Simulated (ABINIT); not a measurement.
# HfS2 (P-3m1) in ABINIT: notebook

One crystal, HfS2, is run at these levels: PBE, HSE06; tasks: single point.

Program: ABINIT 10.8.3 (patched build). These are calculated values, not measurements. Logs are shortened: lines on timing, memory, paths and dates and some standing lists are left out, and cuts for length are marked. The log counts tension as positive stress, the text compression.

**The experiment to reproduce.**

“Stress-Tuned Optical Transitions in Layered 1T-MX2 (M=Hf, Zr, Sn; X=S, Se) Crystals”, 2022, pmc:9565717 quotes, for a bulk crystal of HfS2: band gap 1.96 eV (indirect).

From “Stress-Tuned Optical Transitions in Layered 1T-MX2 (M= Hf, Zr, Sn; X= S, Se) Crystals”, 2022, arxiv:2210.12074, for a bulk crystal of HfS2: band gap 1.96 eV (indirect).

How close the calculation comes is told below.

## Step 1: The crystal as given

It takes space group P-3m1 (No. 164, trigonal). Conventional cell: a = 3.640 Å, b = 3.640 Å, c = 6.056 Å, α = 90.00°, β = 90.00°, γ = 120.00°. Hf (site symmetry -3m) is surrounded by 6 S at 2.54 Å. S (site symmetry 3m) has 3 Hf at 2.54 Å as nearest neighbours.

The cell is a database's computed one.

## Step 2: Single point, PBE

The input, run.abi:

```
# Pseudopotentials
pp_dirpath "./"
pseudos "72_Hf_12_2.3_3.0_pbe_n_v1.0.psp8, 16_S_6_1.8_1.9_pbe_n_v1.0.psp8"

# Structure
acell 3*1.0 Angstrom
rprim
     3.6396641800     0.0000000000     0.0000000000
    -1.8198320900     3.1520416411     0.0000000000
     0.0000000000     0.0000000000     6.0555624700
ntypat 2
znucl 72 16
natom 3
typat 1 2 2
xred
     0.0000000000     0.0000000000     0.0000000000
     0.3333333333     0.6666666667     0.2360479500
     0.6666666667     0.3333333333     0.7639520500

# Plane-wave basis
ecut 18.0

# k points
kptopt 1
ngkpt 6 6 4
nshiftk 1
shiftk 0.0 0.0 0.0

# Exchange and correlation
ixc 11

# Bands and occupations
nband 14
occopt 1

# SCF cycle
nstep 100
tolvrs 1.0e-10
diemac 6.0

# Output
iomode 3
prtwf 0
prtden 0
prteig 0
prtebands 0
enunit 2
```

Potentials or basis: SPMS NC PBE v1.0.

The run is started by

```
$ mpirun --bind-to none -np 8 abinit run.abi > log 2>&1
```

run.abo:

```text
.Version 10.8.3 of ABINIT
 Symmetries : space group P-3 m 1 (#164); Bravais hP (primitive hexag.)
================================================================================
 Values of the parameters that define the memory need of the present run
     intxc =       0    ionmov =       0      iscf =       7    lmnmax =       8
     lnmax =       8     mgfft =      45  mpssoang =       4    mqgrid =    3001
     natom =       3  nloc_mem =       1    nspden =       1   nspinor =       1
    nsppol =       1      nsym =      12    n1xccc =    2501    ntypat =       2
    occopt =       1   xclevel =       2
       mpw =        1726          nfft =       40500          nkpt =          24
================================================================================
================================================================================

--------------------------------------------------------------------------------
------------- Echo of variables that govern the present computation ------------
--------------------------------------------------------------------------------
 -outvars: echo values of preprocessed input variables --------
            acell      1.8897261259E+00  1.8897261259E+00  1.8897261259E+00 Bohr
              amu      1.78490000E+02  3.20660000E+01
           diemac      6.00000000E+00
             ecut      1.80000000E+01 Hartree
           enunit           2
              ixc          11
         kptrlatt        6    0    0      0    6    0      0    0    4
          kptrlen      4.12678109E+01
            natom           3
            nband          14
            ngfft          30      30      45
             nkpt          24
            nstep         100
             nsym          12
           ntypat           2
           prtden           0
        prtebands           0
           prteig           0
            prtwf           0
            rprim      3.6396641800E+00  0.0000000000E+00  0.0000000000E+00
                      -1.8198320900E+00  3.1520416411E+00  0.0000000000E+00
                       0.0000000000E+00  0.0000000000E+00  6.0555624700E+00
          spgroup         164
           tolvrs      1.00000000E-10
            typat      1  2  2
           xangst      0.0000000000E+00  0.0000000000E+00  0.0000000000E+00
                      -4.5901713174E-16  2.1013610941E+00  1.4294031071E+00
                       1.8198320900E+00  1.0506805470E+00  4.6261593629E+00
            xcart      0.0000000000E+00  0.0000000000E+00  0.0000000000E+00
                      -8.6741666610E-16  3.9709969594E+00  2.7011803960E+00
                       3.4389842452E+00  1.9854984797E+00  8.7421742106E+00
             xred      0.0000000000E+00  0.0000000000E+00  0.0000000000E+00
                       3.3333333333E-01  6.6666666667E-01  2.3604795000E-01
                       6.6666666667E-01  3.3333333333E-01  7.6395205000E-01
            znucl       72.00000   16.00000

================================================================================

 chkinp: Checking input parameters for consistency.

================================================================================
== DATASET  1 ==================================================================

--- !DatasetInfo
iteration_state: {dtset: 1, }
dimensions: {natom: 3, nkpt: 24, mband: 14, nsppol: 1, nspinor: 1, nspden: 1, mpw: 1726, }
cutoff_energies: {ecut:  18.0, pawecutdg:  -1.0, }
electrons: {nelect:   2.40000000E+01, charge:   0.00000000E+00, occopt:   1.00000000E+00, tsmear:   1.00000000E-02, }
meta: {optdriver: 0, ionmov: 0, optcell: 0, iscf: 7, paral_kgb: 0, }
...

 Exchange-correlation functional for the present dataset will be:
  GGA: Perdew-Burke-Ernzerhof functional - ixc=11
  J.P.Perdew, K.Burke, M.Ernzerhof, PRL 77, 3865 (1996)

 Real(R)+Recip(G) space primitive vectors, cartesian coordinates (Bohr,Bohr^-1):
 R(1)=  6.8779685  0.0000000  0.0000000  G(1)=  0.1453918  0.0839420  0.0000000
 R(2)= -3.4389842  5.9564954  0.0000000  G(2)=  0.0000000  0.1678840  0.0000000
 R(3)=  0.0000000  0.0000000 11.4433546  G(3)=  0.0000000  0.0000000  0.0873870
 Unit cell volume ucvol=  4.6881808E+02 bohr^3
 Angles (23,13,12)=  9.00000000E+01  9.00000000E+01  1.20000000E+02 degrees

 getcut: wavevector=  0.0000  0.0000  0.0000  ngfft=  30  30  45
         ecut(hartree)=     18.000   => boxcut(ratio)=   2.01325

--- Pseudopotential description ------------------------------------------------
- pspini: atom type   1  psp file is ./72_Hf_12_2.3_3.0_pbe_n_v1.0.psp8
    8   11    3    4       600   0.00000      pspcod,pspxc,lmax,lloc,mmax,r2well
    5.99000000000000    5.40000000000000    0.00000000000000   rchrg,fchrg,qchrg
     nproj     2     2     2     2
     extension_switch     1

- pspini: atom type   2  psp file is ./16_S_6_1.8_1.9_pbe_n_v1.0.psp8
    8   11    2    4       600   0.00000      pspcod,pspxc,lmax,lloc,mmax,r2well
    5.99000000000000    6.00000000000000    0.00000000000000   rchrg,fchrg,qchrg
     nproj     2     2     2
     extension_switch     1

   1.31614407E+03                                ecore*ucvol(ha*bohr**3)
--------------------------------------------------------------------------------

================================================================================

--- !BeginCycle
iteration_state: {dtset: 1, }
solver: {iscf: 7, nstep: 100, nline: 4, wfoptalg: 0, }
tolerances: {tolvrs: 1.00E-10, }
...

     iter   Etot(hartree)      deltaE(h)  residm     vres2
 ETOT  1  -78.598022897424    -7.860E+01 4.450E-02 1.241E+02
 ETOT  2  -78.616346979552    -1.832E-02 1.463E-02 2.200E+02
 ETOT  3  -78.669682979495    -5.334E-02 1.805E-03 5.108E+00
 ETOT  4  -78.670538029297    -8.550E-04 1.649E-03 4.561E-02
 ETOT  5  -78.670553687923    -1.566E-05 9.224E-04 9.330E-04
 ETOT  6  -78.670553955778    -2.679E-07 6.765E-04 2.304E-04
 ETOT  7  -78.670553994680    -3.890E-08 4.937E-04 2.444E-06
 ETOT  8  -78.670553995300    -6.192E-10 3.764E-04 6.324E-08
 ETOT  9  -78.670553995318    -1.852E-11 2.484E-04 1.067E-08
 ETOT 10  -78.670553995319    -8.953E-13 1.650E-04 3.744E-10
 ETOT 11  -78.670553995321    -1.833E-12 1.056E-04 2.445E-11

 At SCF step   11       vres2   =  2.45E-11 < tolvrs=  1.00E-10 =>converged.

 Cartesian components of stress tensor (hartree/bohr^3)
  sigma(1 1)= -4.77882731E-05  sigma(3 2)=  0.00000000E+00
  sigma(2 2)= -4.77882730E-05  sigma(3 1)=  0.00000000E+00
  sigma(3 3)= -7.00036053E-05  sigma(2 1)=  0.00000000E+00

--- !ResultsGS
iteration_state: {dtset: 1, }
comment   : Summary of ground state results
lattice_vectors:
- [  6.8779685,   0.0000000,   0.0000000, ]
- [ -3.4389842,   5.9564954,   0.0000000, ]
- [  0.0000000,   0.0000000,  11.4433546, ]
lattice_lengths: [   6.87797,    6.87797,   11.44335, ]
lattice_angles: [ 90.000,  90.000, 120.000, ] # degrees, (23, 13, 12)
lattice_volume:   4.6881808E+02
convergence: {deltae: -1.833E-12, res2:  2.445E-11, residm:  1.056E-04, diffor: null, }
etotal    :  -7.86705540E+01
entropy   :   0.00000000E+00
fermie    :   1.26301486E-01
cartesian_stress_tensor: # hartree/bohr^3
- [ -4.77882731E-05,   0.00000000E+00,   0.00000000E+00, ]
- [  0.00000000E+00,  -4.77882730E-05,   0.00000000E+00, ]
- [  0.00000000E+00,   0.00000000E+00,  -7.00036053E-05, ]
pressure_GPa:   1.6238E+00
xred      :
- [  0.0000E+00,   0.0000E+00,   0.0000E+00, Hf]
- [  3.3333E-01,   6.6667E-01,   2.3605E-01,  S]
- [  6.6667E-01,   3.3333E-01,   7.6395E-01,  S]
cartesian_forces: # hartree/bohr
- [ -0.00000000E+00,  -0.00000000E+00,  -0.00000000E+00, ]
- [ -0.00000000E+00,   9.04103848E-29,   3.73395009E-03, ]
- [ -0.00000000E+00,  -9.04103848E-29,  -3.73395009E-03, ]
force_length_stats: {min:   0.00000000E+00, max:   3.73395009E-03, mean:   2.48930006E-03, }
...

 Integrated electronic density in atomic spheres:
 ------------------------------------------------
 Atom  Sphere_radius  Integrated_density
    1        2.00000          8.31664832
    2        2.00000          3.97018299
    3        2.00000          3.97018299
================================================================================

 ----iterations are completed or convergence reached----

 Mean square residual over all n,k,spin=   85.956E-08; max=  10.560E-05
 reduced coordinates (array xred) for    3 atoms
       0.000000000000      0.000000000000      0.000000000000
       0.333333333333      0.666666666667      0.236047950000
       0.666666666667      0.333333333333      0.763952050000
 rms dE/dt=  2.0143E-02; max dE/dt=  4.2729E-02; dE/dt below (all hartree)
    1       0.000000000000      0.000000000000      0.000000000000
    2       0.000000000000     -0.000000000000     -0.042728914932
    3       0.000000000000      0.000000000000      0.042728914932

 cartesian coordinates (angstrom) at end:
    1      0.00000000000000     0.00000000000000     0.00000000000000
    2     -0.00000000000000     2.10136109406667     1.42940310714044
    3      1.81983209000000     1.05068054703333     4.62615936285956

 cartesian forces (hartree/bohr) at end:
    1     -0.00000000000000    -0.00000000000000    -0.00000000000000
    2     -0.00000000000000     0.00000000000000     0.00373395008730
    3     -0.00000000000000    -0.00000000000000    -0.00373395008730
 frms,max,avg= 1.7602010E-03 3.7339501E-03   0.000E+00  0.000E+00  0.000E+00 h/b

 cartesian forces (eV/Angstrom) at end:
    1     -0.00000000000000    -0.00000000000000    -0.00000000000000
    2     -0.00000000000000     0.00000000000000     0.19200743347238
    3     -0.00000000000000    -0.00000000000000    -0.19200743347238
 frms,max,avg= 9.0513172E-02 1.9200743E-01   0.000E+00  0.000E+00  0.000E+00 e/A
 length scales=  1.889726125908  1.889726125908  1.889726125908 bohr
              =  1.000000000000  1.000000000000  1.000000000000 angstroms
 Fermi (or HOMO) energy (hartree) =   0.12630   Average Vxc (hartree)=  -0.35307
 Eigenvalues (hartree) for nkpt=  24  k points:
 kpt#   1, nband= 14, wtk=  0.00694, kpt=  0.0000  0.0000  0.0000 (reduced coord)
  -2.14983   -0.99805   -0.99393   -0.99393   -0.34957   -0.28875   -0.03890    0.02671
   0.02671    0.12545    0.12630    0.12630    0.20299    0.20303
 prteigrs : prtvol=0 or 1, do not print more k-points.

 Fermi (or HOMO) energy (eV) =   3.43684   Average Vxc (eV)=  -9.60746
 Eigenvalues (   eV  ) for nkpt=  24  k points:
 kpt#   1, nband= 14, wtk=  0.00694, kpt=  0.0000  0.0000  0.0000 (reduced coord)
 -58.49990  -27.15823  -27.04631  -27.04631   -9.51232   -7.85717   -1.05855    0.72691
   0.72691    3.41358    3.43684    3.43684    5.52362    5.52475
 prteigrs : prtvol=0 or 1, do not print more k-points.

--- !EnergyTerms
iteration_state     : {dtset: 1, }
comment             : Components of total free energy in Hartree
kinetic             :  2.20575717517552E+01
hartree             :  1.90576644026953E+01
xc                  : -2.01695082688846E+01
Ewald energy        : -4.65583702050105E+01
psp_core            :  2.80736628574588E+00
local_psp           : -5.30694453483856E+01
non_local_psp       : -2.79583261323663E+00
total_energy        : -7.86705539953208E+01
total_energy_eV     : -2.14073483095198E+03
band_energy         : -1.10260475792631E+01
...

 Cartesian components of stress tensor (hartree/bohr^3)
  sigma(1 1)= -4.77882731E-05  sigma(3 2)=  0.00000000E+00
  sigma(2 2)= -4.77882730E-05  sigma(3 1)=  0.00000000E+00
  sigma(3 3)= -7.00036053E-05  sigma(2 1)=  0.00000000E+00

-Cartesian components of stress tensor (GPa)         [Pressure=  1.6238E+00 GPa]
- sigma(1 1)= -1.40597953E+00  sigma(3 2)=  0.00000000E+00
- sigma(2 2)= -1.40597953E+00  sigma(3 1)=  0.00000000E+00
- sigma(3 3)= -2.05957717E+00  sigma(2 1)=  0.00000000E+00

== END DATASET(S) ==============================================================
================================================================================

 -outvars: echo values of variables after computation  --------
            acell      1.8897261259E+00  1.8897261259E+00  1.8897261259E+00 Bohr
           etotal     -7.8670553995E+01
            fcart     -0.0000000000E+00 -0.0000000000E+00 -0.0000000000E+00
                      -0.0000000000E+00  9.0410384786E-29  3.7339500873E-03
                      -0.0000000000E+00 -9.0410384786E-29 -3.7339500873E-03
            rprim      3.6396641800E+00  0.0000000000E+00  0.0000000000E+00
                      -1.8198320900E+00  3.1520416411E+00  0.0000000000E+00
                       0.0000000000E+00  0.0000000000E+00  6.0555624700E+00
           strten     -4.7788273060E-05 -4.7788272969E-05 -7.0003605292E-05
                       0.0000000000E+00  0.0000000000E+00  0.0000000000E+00
           xangst      0.0000000000E+00  0.0000000000E+00  0.0000000000E+00
                      -4.5901713174E-16  2.1013610941E+00  1.4294031071E+00
                       1.8198320900E+00  1.0506805470E+00  4.6261593629E+00
             xred      0.0000000000E+00  0.0000000000E+00  0.0000000000E+00
                       3.3333333333E-01  6.6666666667E-01  2.3604795000E-01
                       6.6666666667E-01  3.3333333333E-01  7.6395205000E-01
 Calculation completed.
```

It took 4 s on 8 MPI ranks of Arm Neoverse V1, shared host; peak memory 0.48 GiB.

What came out:

```yaml
Free_energy: -2140.7348 eV
Pressure: 1.6 GPa
Largest_force: 0.192 eV/Å
Band_gap_on_the_k_mesh: 1.24 eV, indirect (least direct gap 2.00 eV)
Valence_electrons_inside_the_program's_atomic_spheres: Hf 8.32; S 3.97
```

Forces in eV/Å, atoms in the order of the input:
```
Hf   0.000  0.000  0.000
S    0.000  0.000  0.192
S    0.000  0.000 -0.192
```

Levels at points of the mesh, in eV from the valence-band top:
```csv
k point,band 8,band 9,band 10,band 11,band 12,band 13,band 14
"(0.00, 0.00, 0.00)",-2.71,-2.71,-0.02,0.00,0.00,2.09,2.09
"(0.50, 0.00, 0.00)",-2.80,-2.40,-2.34,-1.70,-1.19,1.39,4.13
"(0.00, 0.00, 0.50)",-2.68,-2.68,-1.55,-0.09,-0.09,2.06,2.06
"(0.50, 0.00, 0.50)",-3.26,-2.50,-2.23,-1.02,-0.86,1.24,4.12
```

Caveat: spin-orbit coupling is left out, which moves the levels of the heavy elements; this functional lacks dispersion, which binds the layers, so the pressure and a relaxed spacing across them are unreliable.

## Step 3: Single point, HSE06

Edit run.abi of step 2 so:

```diff
@@ -29,3 +29,3 @@
 # Exchange and correlation
-ixc 11
+ixc -428
 
@@ -36,5 +36,5 @@
 # SCF cycle
-nstep 100
-tolvrs 1.0e-10
+nstep 60
 diemac 6.0
+toldfe 1.0e-7
```

Potentials or basis: SPMS NC PBE v1.0.

The run is started by

```
$ mpirun --bind-to none -np 8 abinit run.abi > log 2>&1
```

Run time: 44 min. Hardware: 8 MPI ranks of Arm Neoverse V1, shared host; peak memory 0.96 GiB.

The run converged. Its results:

```
Free energy                                           : -2140.9525 eV
Pressure                                              : 0.8 GPa
Largest force                                         : 0.040 eV/Å
Band gap on the k mesh                                : 2.10 eV, indirect (least direct gap 2.94 eV)
Valence electrons inside the program's atomic spheres : Hf 8.26; S 3.98
```

Forces on the atoms (eV/Å):
```
Hf   0.000  0.000  0.000
S    0.000  0.000  0.040
S    0.000  0.000 -0.040
```

Levels at points of the mesh, in eV from the valence-band top:
```csv
k point,band 9,band 10,band 11,band 12,band 13,band 14
"(0.00, 0.00, 0.00)",-2.97,-0.03,0.00,0.00,3.06,3.06
"(0.50, 0.00, 0.00)",-2.64,-2.51,-1.89,-1.35,2.23,5.28
"(0.00, 0.00, 0.50)",-2.94,-1.69,-0.09,-0.09,3.03,3.03
"(0.50, 0.00, 0.50)",-2.76,-2.42,-1.17,-0.98,2.10,5.31
```

Caveat: Libxc's HSE differs a little from that of other programs; the potentials were made for another functional, which shifts forces and pressure; spin-orbit coupling is left out, which moves the levels of the heavy elements; this functional lacks dispersion, which binds the layers, so the pressure and a relaxed spacing across them are unreliable.

## Step 4: Against experiment

Step 2. A measured gap of HfS2 is 1.96 eV (indirect; quoted in “Stress-Tuned Optical Transitions in Layered 1T-MX2 (M=Hf, Zr, Sn; X=S, Se) Crystals”, 2022, pmc:9565717); the calculated 1.24 eV misses it by -0.72 eV. Spin-orbit coupling on Hf is left out. The value is that of PBE on a finite k mesh, which can miss the band edges, without temperature or zero-point motion. Semilocal functionals fall short of measured gaps as a rule. The cell is a database's relaxed one, not the measured one, which moves gaps too.

Step 3. Measured gap of HfS2: 1.96 eV (indirect; quoted in “Stress-Tuned Optical Transitions in Layered 1T-MX2 (M= Hf, Zr, Sn; X= S, Se) Crystals”, 2022, arxiv:2210.12074). This calculation gives 2.10 eV (+0.14 eV). Spin-orbit coupling on Hf is left out. The value is that of HSE06 on a finite k mesh, which can miss the band edges, without temperature or zero-point motion. The cell is a database's relaxed one, not the measured one, which moves gaps too.
